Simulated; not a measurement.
Set up this calculation, as the native input.

```
Task                : band structure
Functional          : PBEsol
Potentials or basis : all-electron LAPW, scalar-relativistic
Cutoff              : 255 eV (chosen from the basis error)
Basis error allowed : 0.001 eV/atom
k mesh              : 11 × 11 × 6
Occupations         : fermi-dirac, width 0.05 eV
Spin                : collinear spin, ferromagnetic start
Starting moments    : [3.0, 3.0] μB
```

Cr:

```
Cr
1.0
     2.71400    0.00000    0.00000
    -1.35700    2.35039    0.00000
     0.00000    0.00000    4.41000
Cr
2
Direct
  0.66667 0.33333 0.75000
  0.33333 0.66667 0.25000
```

This isn't the form of Cr at room conditions, which is bcc.

One way to write it, as run:

input.yaml

```yaml
crystal:
  lattice:
    - [2.714, 0.0, 0.0]
    - [-1.357, 2.3503929459, 0.0]
    - [0.0, 0.0, 4.41]
  atoms:
    - { symbol: Cr, position: [0.6666666667, 0.3333333333, 0.75], spin: 3.0 }
    - { symbol: Cr, position: [0.3333333333, 0.6666666667, 0.25], spin: 3.0 }
kpoints:
  mp_grid: { grid: [11, 11, 6] }
  band_path:
    path:
      - [0.0, 0.0, 0.0]
      - [0.5, 0.0, 0.0]
      - [0.3333333333, 0.3333333333, 0.0]
      - [0.0, 0.0, 0.0]
      - [0.0, 0.0, 0.5]
      - [0.5, 0.0, 0.5]
      - [0.3333333333, 0.3333333333, 0.5]
      - [0.0, 0.0, 0.5]
    npoints: 8
scf:
  occupations: { method: fermi_dirac, width: 0.05 }
hamiltonian:
  xc: pbesol
  pseudopotentials: { kind: all_electron, lapw: { basis_error: 0.001 } }
magnetization:
  spin_polarized: true
output:
  forces: true
  stress: true
  eigenvalues: true
```

Potentials or basis: all-electron LAPW, scalar-relativistic.

Launch:

```bash
$ dft run input.yaml --threads 2 --pin off --max-ram 6144MiB --backend cpu --events-out ev --progress --plain --runs-dir out
```

Results of the run:

```yaml
Pressure: -32.1 GPa
Band_gap_along_the_path: none (metal or under the smearing width)
Net_moment: 1.65 μB per cell
Absolute_moment: 1.65 μB per cell
Site_moments: Cr +0.79 μB
```

Caveat: the pressure on the cell as given is tens of GPa.

Run time: 26 s on 2 threads of AMD EPYC 7R43 64-Core Processor (Zen 3), on a shared host, peak memory 0.61 GiB.
